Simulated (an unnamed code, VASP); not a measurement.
## One calculation of TiS, two programs

```xyz
2
Lattice="3.1949 0.0000 0.0000 -1.5975 2.7669 0.0000 0.0000 0.0000 3.1596" Properties=species:S:1:pos:R:3 pbc="T T T"
Ti    1.5975    0.9223    0.0000
S     0.0000    0.0000    1.5798
```

Alike in both runs: functional LDA; k mesh 15 × 15 × 14; occupations gaussian, width 0.1 eV; no spin polarisation.

The unnamed code relaxed the structure, and its values are those at the end. VASP's run is a single point on that final structure, the one shown.

|  | VASP | unnamed code |
| --- | --- | --- |
| version | VASP 6.6.1 | unnamed code |
| potentials or method | VASP PAW LDA potentials, release 64 (Ti_sv, S) | scalar-relativistic, plane waves, PAW |
| plane-wave cutoff (eV) | 520 | 420 |
| valence electrons in the cell | 18 | 18 |

VASP gave:

- gap on the k mesh at the Fermi level (eV): none
- pressure (GPa): 0.4

Estimate the unnamed code's values.

gap on the k mesh at the Fermi level (eV): none; pressure (GPa): 0.0.

A gap of «none» marks a metal or a gap that the smearing closes.

Run times:

- unnamed code: 46 s of wall time on 1 thread of an Arm Neoverse V1, started by `dft run input.yaml --threads 1 --pin off --max-ram 2560MiB --backend cpu --events-out ev --progress --plain --runs-dir out`.

Each time is that of a single run on a shared host, so it is rough. The unnamed code's time covers its whole relaxation, of 5 steps. The unnamed code was a development build. These times show the scale of the cost.
